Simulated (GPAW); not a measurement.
**CrB4: single point with PBE**

CrB4:

```
Cr B
1.0
    -1.43585    2.37410    2.63309
     1.43585   -2.37410    2.63309
     1.43585    2.37410   -2.63309
Cr B
1 4
Direct
  0.00000 0.00000 0.00000
  0.53740 0.34410 0.19330
  0.46260 0.65590 0.80670
  0.84920 0.65590 0.19330
  0.15080 0.34410 0.80670
```

The cell isn't the ideal one: strain = -0.04.

* Program: GPAW 26.7.0
* Task: single point
* Functional: PBE
* Potentials or basis: GPAW PAW data sets (gpaw-data 1.2.1)
* Cutoff: 800 eV
* Basis: pw
* k mesh: 8 × 8 × 8
* Occupations: fermi-dirac, width 0.05 eV
* Spin: collinear spin, ferromagnetic start
* Starting moments: [3.0, 0.0, 0.0, 0.0, 0.0] μB
* Maxiter: 150

The pressure is 15.9 GPa. The largest force is 0.759 eV/Å, the band gap on the k mesh is none (metal or under the smearing width) and the net moment is 0.00 μB per cell.

Forces on the atoms (eV/Å):
```
Cr   0.000  0.000  0.000
B    0.000  0.280 -0.705
B    0.000 -0.280  0.705
B    0.000  0.280  0.705
B    0.000 -0.280 -0.705
```

Stress tensor (GPa, compression positive):
```
-1.72  0.00  0.00
 0.00  3.05  0.00
 0.00  0.00 46.46
```

Levels at points of the mesh, in eV from the Fermi level:
Spin up:
| k point | band 7 | band 8 | band 9 | band 10 | band 11 | band 12 |
| --- | --- | --- | --- | --- | --- | --- |
| (0.00, 0.00, 0.00) | -2.86 | -2.42 | -0.87 | 3.58 | 4.09 | 4.31 |
| (0.50, 0.00, 0.00) | -2.92 | -2.01 | -0.12 | 0.05 | 2.89 | 3.75 |
| (0.50, 0.00, 0.50) | -4.01 | -3.43 | -1.62 | 1.51 | 2.72 | 3.39 |
| (0.50, 0.50, 0.00) | -4.57 | -1.63 | -0.42 | 1.14 | 1.58 | 3.18 |
| (0.50, 0.50, 0.50) | -1.66 | -0.69 | 0.06 | 0.20 | 0.75 | 3.00 |
Spin down:
```
           k point  band 6  band 7  band 8  band 9  band 10  band 11  band 12  band 13
(0.00, 0.00, 0.00)   -4.47   -2.86   -2.42   -0.87     3.58     4.09     4.31     4.48
(0.50, 0.00, 0.00)   -3.25   -2.92   -2.01   -0.12     0.05     2.89     3.75     4.32
(0.50, 0.00, 0.50)   -4.58   -4.01   -3.43   -1.62     1.51     2.72     3.39     3.73
(0.50, 0.50, 0.00)   -4.65   -4.57   -1.63   -0.42     1.14     1.58     3.18     4.46
(0.50, 0.50, 0.50)   -2.28   -1.66   -0.69    0.06     0.20     0.75     3.00     3.49
```

It took 3.1 min on 1 thread of Arm Neoverse V1, on a shared host, peak memory 0.34 GiB.

Caveat: the density grid can change from cell to cell, which puts small steps into energies and stress; the starting moments collapsed, and a magnetic state may lie lower.
